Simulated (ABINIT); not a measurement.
# KBr (Fm-3m) in ABINIT: further runs

The runs below take KBr through equation of state, band structure, with revPBE+D3, BLYP, LDA, SOGGA, RPBE.

Program: ABINIT 10.8.3 (patched build). These are calculated values, not measurements. Logs are shortened: lines on timing, memory, paths and dates and some standing lists are left out, and cuts for length are marked. The log counts tension as positive stress, the text compression.

## 1. The crystal as given

The structure is cubic, space group Fm-3m (No. 225). The conventional cell has a = 6.600 Å, b = 6.600 Å, c = 6.600 Å, α = 90.00°, β = 90.00°, γ = 90.00°. Around Br (site symmetry m-3m) lie 6 K at 3.30 Å. K (site symmetry m-3m) is surrounded by 6 Br at 3.30 Å.

## 2. Equation of state, revPBE+D3

File run.abi:

```
# Datasets: one volume each
ndtset 7
getwfk -1
scalecart1 3*0.9795861087
scalecart2 3*0.9864848297
scalecart3 3*0.9932883884
scalecart4 3*1.0000000000
scalecart5 3*1.0066227096
scalecart6 3*1.0131594038
scalecart7 3*1.0196128224

# Pseudopotentials
pp_dirpath "./"
pseudos "Br.GGA_PBE-JTH.xml, K.GGA_PBE-JTH.xml"

# Structure
acell 3*1.0
rprim
     0.0000000000     6.2360962113     6.2360962113
     6.2360962113     0.0000000000     6.2360962113
     6.2360962113     6.2360962113     0.0000000000
ntypat 2
znucl 35 19
natom 2
typat 1 2
xred
     0.5000000000     0.5000000000     0.5000000000
     0.0000000000     0.0000000000     0.0000000000

# Plane-wave basis
ecut 20.0
pawecutdg 40.0

# k points
kptopt 1
ngkpt 7 7 7
nshiftk 1
shiftk 0.0 0.0 0.0

# Exchange and correlation
ixc 14
vdw_xc 6

# Bands and occupations
nband 12
occopt 3
tsmear 0.00183747

# SCF cycle
nstep 100
tolvrs 1.0e-9

# Output
iomode 3
prtwf 1
prtden 0
prteig 0
prtebands 0
enunit 2
```

Potentials or basis: JTH PAW PBE v2.0.

Command:

```bash
$ abinit run.abi > log 2>&1
```

run.abo:

```text
.Version 10.8.3 of ABINIT
 DATASET    1 : space group Fm -3 m (#225); Bravais cF (face-center cubic)
================================================================================
 Values of the parameters that define the memory need for DATASET  1.
     intxc =       0    ionmov =       0      iscf =      17    lmnmax =      13
     lnmax =       5     mgfft =      36  mpssoang =       3    mqgrid =    3001
     natom =       2  nloc_mem =       2    nspden =       1   nspinor =       1
    nsppol =       1      nsym =      48    n1xccc =       1    ntypat =       2
    occopt =       3   xclevel =       2
       mpw =        1968          nfft =       46656          nkpt =          20
 PAW method is used; the additional fine FFT grid is defined by:
   mgfftf=        50    nfftf =    125000
================================================================================
================================================================================
[... 71 lines left out ...]
 DATASET    7 : space group Fm -3 m (#225); Bravais cF (face-center cubic)
================================================================================
 Values of the parameters that define the memory need for DATASET  7.
     intxc =       0    ionmov =       0      iscf =      17    lmnmax =      13
     lnmax =       5     mgfft =      40  mpssoang =       3    mqgrid =    3001
     natom =       2  nloc_mem =       2    nspden =       1   nspinor =       1
    nsppol =       1      nsym =      48    n1xccc =       1    ntypat =       2
    occopt =       3   xclevel =       2
       mpw =        2213          nfft =       64000          nkpt =          20
 PAW method is used; the additional fine FFT grid is defined by:
   mgfftf=        54    nfftf =    157464
================================================================================
================================================================================

--------------------------------------------------------------------------------
------------- Echo of variables that govern the present computation ------------
--------------------------------------------------------------------------------
 -outvars: echo values of preprocessed input variables --------
            acell      1.0000000000E+00  1.0000000000E+00  1.0000000000E+00 Bohr
              amu      7.99040000E+01  3.90983000E+01
             ecut      2.00000000E+01 Hartree
           enunit           2
           getwfk          -1
              ixc          14
           jdtset        1    2    3    4    5    6    7
         kptrlatt        7    0    0      0    7    0      0    0    7
          kptrlen1     6.04739676E+01
          kptrlen2     6.08998546E+01
          kptrlen3     6.13198669E+01
          kptrlen4     6.17342029E+01
          kptrlen5     6.21430506E+01
          kptrlen6     6.25465882E+01
          kptrlen7     6.29449848E+01
            natom           2
            nband          12
           ndtset           7
            ngfft1         36      36      36
            ngfft2         36      36      36
            ngfft3         36      36      36
            ngfft4         36      36      36
            ngfft5         36      36      36
            ngfft6         36      36      36
            ngfft7         40      40      40
          ngfftdg1         50      50      50
          ngfftdg2         50      50      50
          ngfftdg3         50      50      50
          ngfftdg4         54      54      54
          ngfftdg5         54      54      54
          ngfftdg6         54      54      54
          ngfftdg7         54      54      54
             nkpt          20
            nstep         100
             nsym          48
           ntypat           2
           occopt           3
        pawecutdg      4.00000000E+01 Hartree
         pawxcdev           0
           prtden           0
        prtebands           0
           prteig           0
            rprim1     0.0000000000E+00  6.1087932211E+00  6.1087932211E+00
                       6.1087932211E+00  0.0000000000E+00  6.1087932211E+00
                       6.1087932211E+00  6.1087932211E+00  0.0000000000E+00
            rprim2     0.0000000000E+00  6.1518143090E+00  6.1518143090E+00
                       6.1518143090E+00  0.0000000000E+00  6.1518143090E+00
                       6.1518143090E+00  6.1518143090E+00  0.0000000000E+00
            rprim3     0.0000000000E+00  6.1942419556E+00  6.1942419556E+00
                       6.1942419556E+00  0.0000000000E+00  6.1942419556E+00
                       6.1942419556E+00  6.1942419556E+00  0.0000000000E+00
            rprim4     0.0000000000E+00  6.2360962113E+00  6.2360962113E+00
                       6.2360962113E+00  0.0000000000E+00  6.2360962113E+00
                       6.2360962113E+00  6.2360962113E+00  0.0000000000E+00
            rprim5     0.0000000000E+00  6.2773960655E+00  6.2773960655E+00
                       6.2773960655E+00  0.0000000000E+00  6.2773960655E+00
                       6.2773960655E+00  6.2773960655E+00  0.0000000000E+00
            rprim6     0.0000000000E+00  6.3181595195E+00  6.3181595195E+00
                       6.3181595195E+00  0.0000000000E+00  6.3181595195E+00
                       6.3181595195E+00  6.3181595195E+00  0.0000000000E+00
            rprim7     0.0000000000E+00  6.3584036588E+00  6.3584036588E+00
                       6.3584036588E+00  0.0000000000E+00  6.3584036588E+00
                       6.3584036588E+00  6.3584036588E+00  0.0000000000E+00
          spgroup         225
           tolvrs      1.00000000E-09
           tsmear      1.83747000E-03 Hartree
            typat      1  2
           useylm           1
           vdw_xc           6
           xangst1     3.2326341565E+00  3.2326341565E+00  3.2326341565E+00
                       0.0000000000E+00  0.0000000000E+00  0.0000000000E+00
           xangst2     3.2553999358E+00  3.2553999358E+00  3.2553999358E+00
                       0.0000000000E+00  0.0000000000E+00  0.0000000000E+00
           xangst3     3.2778516795E+00  3.2778516795E+00  3.2778516795E+00
                       0.0000000000E+00  0.0000000000E+00  0.0000000000E+00
           xangst4     3.2999999978E+00  3.2999999978E+00  3.2999999978E+00
                       0.0000000000E+00  0.0000000000E+00  0.0000000000E+00
           xangst5     3.3218549394E+00  3.3218549394E+00  3.3218549394E+00
                       0.0000000000E+00  0.0000000000E+00  0.0000000000E+00
           xangst6     3.3434260303E+00  3.3434260303E+00  3.3434260303E+00
                       0.0000000000E+00  0.0000000000E+00  0.0000000000E+00
           xangst7     3.3647223117E+00  3.3647223117E+00  3.3647223117E+00
                       0.0000000000E+00  0.0000000000E+00  0.0000000000E+00
            xcart1     6.1087932211E+00  6.1087932211E+00  6.1087932211E+00
                       0.0000000000E+00  0.0000000000E+00  0.0000000000E+00
            xcart2     6.1518143090E+00  6.1518143090E+00  6.1518143090E+00
                       0.0000000000E+00  0.0000000000E+00  0.0000000000E+00
            xcart3     6.1942419556E+00  6.1942419556E+00  6.1942419556E+00
                       0.0000000000E+00  0.0000000000E+00  0.0000000000E+00
            xcart4     6.2360962113E+00  6.2360962113E+00  6.2360962113E+00
                       0.0000000000E+00  0.0000000000E+00  0.0000000000E+00
            xcart5     6.2773960655E+00  6.2773960655E+00  6.2773960655E+00
                       0.0000000000E+00  0.0000000000E+00  0.0000000000E+00
            xcart6     6.3181595195E+00  6.3181595195E+00  6.3181595195E+00
                       0.0000000000E+00  0.0000000000E+00  0.0000000000E+00
            xcart7     6.3584036588E+00  6.3584036588E+00  6.3584036588E+00
                       0.0000000000E+00  0.0000000000E+00  0.0000000000E+00
             xred      5.0000000000E-01  5.0000000000E-01  5.0000000000E-01
                       0.0000000000E+00  0.0000000000E+00  0.0000000000E+00
            znucl       35.00000   19.00000

================================================================================

 chkinp: Checking input parameters for consistency, jdtset=   1.

 chkinp: Checking input parameters for consistency, jdtset=   2.
[... 40 lines left out ...]
 getcut: wavevector=  0.0000  0.0000  0.0000  ngfft=  50  50  50
         ecut(hartree)=     40.000   => boxcut(ratio)=   2.03366

--- Pseudopotential description ------------------------------------------------
- pspini: atom type   1  psp file is ./Br.GGA_PBE-JTH.xml
 Pseudopotential format is: paw10
 basis_size (lnmax)=  4 (lmn_size=  8), orbitals=   0   0   1   1
 Spheres core radius: rc_sph= 2.20918964
 Shapefunction is BESSEL type: shapef(r,l)=aa(1,l)*jl(q(1,l)*r)+aa(2,l)*jl(q(2,l)*r)
 Radius for shape functions =  2.00422552
 Compensation charge density is not taken into account in XC energy/potential

- pspini: atom type   2  psp file is ./K.GGA_PBE-JTH.xml
 Pseudopotential format is: paw10
 basis_size (lnmax)=  5 (lmn_size= 13), orbitals=   0   0   1   1   2
 Spheres core radius: rc_sph= 2.10865939
 Shapefunction is SIN type: shapef(r)=[sin(pi*r/rshp)/(pi*r/rshp)]**2
 Radius for shape functions =  2.00653367
 Compensation charge density is not taken into account in XC energy/potential

   6.84131910E+02                                ecore*ucvol(ha*bohr**3)
--------------------------------------------------------------------------------

[... 1151 lines left out ...]
 getcut: wavevector=  0.0000  0.0000  0.0000  ngfft=  40  40  40
         ecut(hartree)=     20.000   => boxcut(ratio)=   2.20962

 getcut : COMMENT -
  Note that boxcut > 2.2 ; recall that boxcut=Gcut(box)/Gcut(sphere) = 2
  is sufficient for exact treatment of convolution.
  Such a large boxcut is a waste : you could raise ecut
  e.g. ecut=   24.412011 Hartrees makes boxcut=2

 Fine grid specifications (used for densities):

 getcut: wavevector=  0.0000  0.0000  0.0000  ngfft=  54  54  54
         ecut(hartree)=     40.000   => boxcut(ratio)=   2.11001
--------------------------------------------------------------------------------
[... 154 lines left out ...]
-Cartesian components of stress tensor (GPa)         [Pressure=  9.0163E-01 GPa]
- sigma(1 1)= -9.01633805E-01  sigma(3 2)=  0.00000000E+00
- sigma(2 2)= -9.01633805E-01  sigma(3 1)=  0.00000000E+00
- sigma(3 3)= -9.01633805E-01  sigma(2 1)=  0.00000000E+00

== END DATASET(S) ==============================================================
================================================================================

 -outvars: echo values of variables after computation  --------
            acell      1.0000000000E+00  1.0000000000E+00  1.0000000000E+00 Bohr
           etotal1    -4.2208380957E+01
           etotal2    -4.2209368681E+01
           etotal3    -4.2210205985E+01
           etotal4    -4.2210916387E+01
           etotal5    -4.2211494565E+01
           etotal6    -4.2211962328E+01
           etotal7    -4.2212326013E+01
            fcart1    -0.0000000000E+00 -0.0000000000E+00 -0.0000000000E+00
                      -0.0000000000E+00 -0.0000000000E+00 -0.0000000000E+00
            fcart2    -0.0000000000E+00 -0.0000000000E+00 -0.0000000000E+00
                      -0.0000000000E+00 -0.0000000000E+00 -0.0000000000E+00
            fcart3    -0.0000000000E+00 -0.0000000000E+00 -0.0000000000E+00
                      -0.0000000000E+00 -0.0000000000E+00 -0.0000000000E+00
            fcart4    -0.0000000000E+00 -0.0000000000E+00 -0.0000000000E+00
                      -0.0000000000E+00 -0.0000000000E+00 -0.0000000000E+00
            fcart5    -0.0000000000E+00 -0.0000000000E+00 -0.0000000000E+00
                      -0.0000000000E+00 -0.0000000000E+00 -0.0000000000E+00
[... 38 lines left out ...]
                       0.0000000000E+00  0.0000000000E+00  0.0000000000E+00
           xangst1     3.2326341565E+00  3.2326341565E+00  3.2326341565E+00
                       0.0000000000E+00  0.0000000000E+00  0.0000000000E+00
           xangst2     3.2553999358E+00  3.2553999358E+00  3.2553999358E+00
                       0.0000000000E+00  0.0000000000E+00  0.0000000000E+00
           xangst3     3.2778516795E+00  3.2778516795E+00  3.2778516795E+00
                       0.0000000000E+00  0.0000000000E+00  0.0000000000E+00
           xangst4     3.2999999978E+00  3.2999999978E+00  3.2999999978E+00
                       0.0000000000E+00  0.0000000000E+00  0.0000000000E+00
           xangst5     3.3218549394E+00  3.3218549394E+00  3.3218549394E+00
                       0.0000000000E+00  0.0000000000E+00  0.0000000000E+00
           xangst6     3.3434260303E+00  3.3434260303E+00  3.3434260303E+00
                       0.0000000000E+00  0.0000000000E+00  0.0000000000E+00
           xangst7     3.3647223117E+00  3.3647223117E+00  3.3647223117E+00
                       0.0000000000E+00  0.0000000000E+00  0.0000000000E+00
             xred      5.0000000000E-01  5.0000000000E-01  5.0000000000E-01
                       0.0000000000E+00  0.0000000000E+00  0.0000000000E+00
 Calculation completed.
```

Wall time 92 s (1 thread of Arm Neoverse V2, shared host); peak memory 0.17 GiB.

Results:

```
Equilibrium volume : 40.80 Å³/atom (rough: see the caveat)
Bulk modulus       : 12.2 GPa (rough)
```

Energy against volume, from the lowest point:
```
volume (Å³/atom)  energy (meV/atom)
          33.781              53.68
          34.500              40.24
          35.218              28.84
          35.937              19.18
          36.656              11.31
          37.374               4.95
          38.093               0.00
```

Caveat: pressures at fixed basis lie under the slope of the energies; the minimum lies near or beyond the end of the volumes run; the PAW data sets were made with another functional, which shifts forces and pressure a little.

(Part 1 of 2 ends here.)
